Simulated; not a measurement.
SCF questions for YGa2

The cell (3 atoms) is YGa2 as an experimental structure (space group P6/mmm). Source: COD entry 1523309, which need not be the ambient phase.

```
Ga Y
1.0
     4.21100    0.00000    0.00000
    -2.10550    3.64683    0.00000
     0.00000    0.00000    4.11200
Ga Y
2 1
Direct
  0.33333 0.66667 0.50000
  0.66667 0.33333 0.50000
  0.00000 0.00000 0.00000
```

Site labels below count the atoms in this order, from 1.

Computed with DFT, PBEsol, PAW, plane waves, scalar-relativistic (development build ahead of 0.2.0).

```json
{
  "Plane-wave cutoff": "420 eV",
  "k-point mesh": "8×8×8 (Γ-centred)",
  "Occupations": "Fermi–Dirac smearing, 0.1 eV",
  "Spin": "off"
}
```

The starting density is a sum of atomic densities corrected by a trained network, so it is already close to self-consistency.

Default run: converged in 7 iterations, with no gap on the k-mesh. The search for lower states is off, and runs that name a mixer don't switch to direct minimisation.

What happens with 0 bands beyond the filled ones (limit 100 iterations)?

Input refused. inconsistent input (scf.n_extra_bands, scf.occupations.method): n_bands = 19 leaves no empty band above the 19 bands per channel that the deck's 37 electrons occupy, and the occupations search for the Fermi level (a smearing at a finite width, or tetrahedra): [...]

What happens with Broyden, β 0.9, history 2, no preconditioner (limit 100 iterations)?

Converged in 7 iterations: the same free energy.

What happens with cutoff 350 eV (limit 100 iterations)?

Converged in 7 iterations: free energy shifted by +4.4 meV/atom.

Change to Broyden, β 0.7, preconditioner Resta (limit 100 iterations). Does it converge, and to what?

Converged in 6 iterations: the same free energy, Resta's filter was dropped, as the levels read as a metal's, so the mixing went unfiltered.

Rank these settings by the iterations they needed, fewest first.
A. linear mixing, β 0.1, no preconditioner
B. linear mixing, β 0.4, Kerker
C. Anderson, β 0.8, history 2, no preconditioner

C (7), B (18), A (45).

The run was started with:
```sh
dft run input.yaml --threads 2 --pin off --max-ram 5120MiB --backend cpu --events-out ev --progress --plain --runs-dir out
```

Machine: 2 threads of Intel(R) Xeon(R) Platinum 8259CL CPU @ 2.50GHz (Skylake/Cascade Lake), on a shared host.

Estimate the wall time and peak memory of the default run on this machine.

6.7 s, 0.45 GiB (7 iterations, 50 k-points after symmetry).
